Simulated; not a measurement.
Write the native input for the program that does the following.

| Item | Value |
| --- | --- |
| Task | single point |
| Functional | r2SCAN |
| Dispersion | rVV10 |
| Potentials or basis | all-electron PAW datasets made for the crystal |
| Cutoff | 300 eV (chosen from the basis error) |
| k mesh | 8 × 8 × 8 |
| Occupations | gaussian, width 0.1 eV |
| Spin | no spin polarisation |

SnAs:

```
CELL_PARAMETERS angstrom
0.00000 2.84050 2.84050
2.84050 0.00000 2.84050
2.84050 2.84050 0.00000
ATOMIC_POSITIONS crystal
Sn 0.00000 0.00000 0.00000
As 0.50000 0.50000 0.50000
```

One way to write it, as run:

input.yaml

```yaml
crystal:
  lattice:
    - [0.0, 2.8405, 2.8405]
    - [2.8405, 0.0, 2.8405]
    - [2.8405, 2.8405, 0.0]
  atoms:
    - { symbol: Sn, position: [0.0, 0.0, 0.0] }
    - { symbol: As, position: [0.5, 0.5, 0.5] }
kpoints:
  mp_grid: { grid: [8, 8, 8] }
scf:
  occupations: { method: gaussian, width: 0.1 }
hamiltonian:
  xc: r2scan
  dispersion: rvv10
  pseudopotentials: { kind: all_electron, datasets: crystal }
output:
  forces: true
  stress: true
  eigenvalues: true
  elf: true
  volumetric_format: npy
```

Potentials or basis: all-electron PAW datasets made for the crystal.

The run is started by

```console
$ dft run input.yaml --threads 1 --pin off --max-ram 3072MiB --backend cpu --events-out ev --progress --plain --runs-dir out
```

Results of the run:

```yaml
Pressure: 1.8 GPa
Band_gap_on_the_k_mesh: none (metal or under the smearing width)
```

Caveat: pairwise dispersion overbinds metals, which lowers pressure and volume.

It took 13 s on 1 thread of Arm Neoverse V2, with other jobs on the host, peak memory 0.63 GiB.
